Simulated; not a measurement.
N at several levels of theory

One geometry, relaxed with PBE, and single points on it; plane waves with PAW potentials, scalar-relativistic unless the row names spin-orbit coupling. Collinear spin, ending at 12.0 μB a primitive cell. Meshes are on the primitive cell of 4 atoms. Gaps are the least over mesh and band path; pressure is positive in compression. Smearing is Gaussian, 0.02 eV. Stresses of the hybrids are converged loosely, to a few tenths of a GPa.

```cif
data_structure
_symmetry_space_group_name_H-M 'P 1'
_symmetry_Int_Tables_number 1
_cell_length_a 5.8933
_cell_length_b 5.8933
_cell_length_c 5.8933
_cell_angle_alpha 90.000
_cell_angle_beta 90.000
_cell_angle_gamma 90.000
_cell_volume 204.68
loop_
_atom_site_label
_atom_site_type_symbol
_atom_site_fract_x
_atom_site_fract_y
_atom_site_fract_z
_atom_site_occupancy
N1 N 0.00001 0.00001 0.00001 1
N2 N 0.49999 0.99999 0.50001 1
N3 N 0.50001 0.49999 0.99999 1
N4 N 0.99999 0.50001 0.49999 1
```

```
level cutoff (eV) k mesh gap (eV) pressure (GPa) largest moment (μB) rough cost with bands (core-min)
HSE06          420   4×4×4      5.96             0.0                 2.95                                17
```

What does PBE0 give on the same cell?

```
level cutoff (eV) k mesh gap (eV) pressure (GPa) largest moment (μB) rough cost with bands (core-min)
 PBE0          420   4×4×4      6.77             0.0                 2.95                                18
```

The state reached may not be the lowest one.

Hardware for the timed runs behind this: 2 threads of Arm Neoverse V2. The hosts were shared, and the program was a development build.
